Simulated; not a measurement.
Theory: DFT PBE, scalar-relativistic, plane waves, PAW. Settings: cutoff 420 eV, Γ-centred meshes no coarser than 0.19 Å⁻¹ for metals and 0.3 Å⁻¹ for insulators (2π included), Gaussian smearing.

These are static lattice energies at zero pressure. Larger cells and other orderings weren't all tried, so the list isn't exhaustive. For metals, differences of a few meV/atom aren't resolved. No run is spin-polarised.

Which of these relaxed structures of FeP₂ is the lowest in energy?
A.

```cif
data_structure
_symmetry_space_group_name_H-M 'P4/mmm'
_symmetry_Int_Tables_number 123
_cell_length_a 3.8303
_cell_length_b 3.8303
_cell_length_c 2.7368
_cell_angle_alpha 90.000
_cell_angle_beta 90.000
_cell_angle_gamma 90.000
_cell_volume 40.15
loop_
_atom_site_label
_atom_site_type_symbol
_atom_site_symmetry_multiplicity
_atom_site_Wyckoff_symbol
_atom_site_fract_x
_atom_site_fract_y
_atom_site_fract_z
_atom_site_occupancy
Fe1 Fe 1 a 0.00000 0.00000 0.00000 1
P1 P 2 e 0.00000 0.50000 0.50000 1
```

B.

```cif
data_structure
_symmetry_space_group_name_H-M 'Pnnm'
_symmetry_Int_Tables_number 58
_cell_length_a 4.9594
_cell_length_b 5.6429
_cell_length_c 2.7229
_cell_angle_alpha 90.000
_cell_angle_beta 90.000
_cell_angle_gamma 90.000
_cell_volume 76.20
loop_
_atom_site_label
_atom_site_type_symbol
_atom_site_symmetry_multiplicity
_atom_site_Wyckoff_symbol
_atom_site_fract_x
_atom_site_fract_y
_atom_site_fract_z
_atom_site_occupancy
Fe1 Fe 2 a 0.50000 0.50000 0.50000 1
P1 P 4 g 0.32920 0.86772 0.50000 1
```

C.

```cif
data_structure
_symmetry_space_group_name_H-M 'R-3m:H'
_symmetry_Int_Tables_number 166
_cell_length_a 3.7547
_cell_length_b 3.7547
_cell_length_c 9.4648
_cell_angle_alpha 90.000
_cell_angle_beta 90.000
_cell_angle_gamma 120.000
_cell_volume 115.56
loop_
_atom_site_label
_atom_site_type_symbol
_atom_site_symmetry_multiplicity
_atom_site_Wyckoff_symbol
_atom_site_fract_x
_atom_site_fract_y
_atom_site_fract_z
_atom_site_occupancy
Fe1 Fe 3 a 0.00000 0.00000 0.00000 1
P1 P 6 c 0.00000 0.00000 0.75305 1
```

B. The Pnnm (No. 58) one; the nearest of the others lies 333 meV/atom higher.

Cost: 6 of the runs behind this (PBE cell relaxation) took 12 s to 2.8 min of wall time each (median 69 s), on 1 to 2 threads of various Arm Neoverse and Intel Xeon processors (where recorded). Launch command of the longest: `dft run input.yaml --threads 1 --pin off --max-ram 2560MiB --backend cpu --events-out ev --progress --plain --runs-dir out`. Some hosts were shared, and the program was a development build.
